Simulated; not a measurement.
# GaP, space group P6_3mc: relaxations under a series of pressures

With the program, Python API.

At the Python prompt:
```pycon
>>> import dft as az
>>> import numpy as np
>>> def edges_and_angles(cell):
...     cell = np.asarray(cell)
...     a, b, c = np.linalg.norm(cell, axis=1)
...     cosines = cell[1] @ cell[2] / (b * c), cell[0] @ cell[2] / (a * c), cell[0] @ cell[1] / (a * b)
...     return (a, b, c, *np.degrees(np.arccos(cosines)))
...
>>> lattice = az.Lattice.of(
...     (3.84171888, 0.0, 0.0),
...     (-1.92085944, 3.32702615, 0.0),
...     (0.0, 0.0, 6.33293273),
... )
>>> sites = [
...     ("Ga", (2 / 3, 1 / 3, 0.50005449)),
...     ("Ga", (1 / 3, 2 / 3, 5.449e-05)),
...     ("P", (2 / 3, 1 / 3, 0.87394551)),
...     ("P", (1 / 3, 2 / 3, 0.37394551)),
... ]
>>> system = az.Crystal(lattice=lattice)
>>> for symbol, position in sites:
...     system = system.atom(symbol, position)
...
>>> [site.symbol for site in system.resolved().sites]
['Ga', 'Ga', 'P', 'P']
>>> job = (
...     system.calculation()
...     .functional("r2scan")
...     .basis(650)
...     .kpoints(6, 6, 3)
...     .occupations("fixed")
... )
>>> # H = F + PV, with 1 GPa A^3 = 1/160.21766 eV
>>> rows = []
>>> for pressure in [-2, 0, 2, 5, 10]:
...     out = job.relax(cell=True, pressure=pressure).run(threads=1)
...     cell = out.lattice.cell_ang
...     n_atoms = len(out.lattice.sites)
...     volume = abs(np.linalg.det(cell)) / n_atoms
...     enthalpy = out.report["free_energy_ev"] / n_atoms + pressure * volume / 160.21766
...     rows.append((pressure, volume, enthalpy, *edges_and_angles(cell)))
...     print(f"{pressure} GPa done: {volume:.4f} A^3/atom")
...
-2 GPa done: 20.7471 A^3/atom
0 GPa done: 20.2536 A^3/atom
2 GPa done: 19.8196 A^3/atom
5 GPa done: 19.2497 A^3/atom
10 GPa done: 18.4539 A^3/atom
>>> print(" P (GPa)  V (A^3/atom)  H (eV/atom)     a       b       c")
 P (GPa)  V (A^3/atom)  H (eV/atom)     a       b       c
>>> for row in rows:
...     print("{:8.1f} {:12.4f} {:14.5f} {:7.4f} {:7.4f} {:7.4f}".format(*row[:6]))
...
    -2.0      20.7471    -2275.48400  3.8744  3.8744  6.3837
     0.0      20.2536    -2275.22809  3.8423  3.8423  6.3366
     2.0      19.8196    -2274.97797  3.8145  3.8145  6.2913
     5.0      19.2497    -2274.61230  3.7763  3.7763  6.2347
    10.0      18.4539    -2274.02441  3.7224  3.7224  6.1515
>>> p, v = np.array([row[0] for row in rows], float), np.array([row[1] for row in rows])
>>> print("mean bulk modulus between rows (GPa):", np.round(-np.diff(p) / np.diff(np.log(v)), 1))
mean bulk modulus between rows (GPa): [ 83.1  92.3 102.8 118.4]
```

The volume falls from 20.75 Å³ an atom at -2 GPa to 18.45 at 10 GPa, by 11.1 %. Between -2 and 0 GPa, -V dP/dV is about 83 GPa, a mean over that step.

Reading the output:
- Absolute energies stand on the zero of these potentials, so only differences at equal settings mean something.
- At a fixed pressure a relaxation lowers the enthalpy F + PV, while F alone can rise.
- This cell is a computed structure, which may not be the phase found in nature.
- Symmetry holds the cell in this phase, whether or not it is the stable one at each pressure.
- Wall time of the script: 2.4 min on 1 thread of Arm Neoverse V2, with other jobs on the host, peak memory 0.69 GiB.

(Lines on the test bed's own set-up are left out of the output.)
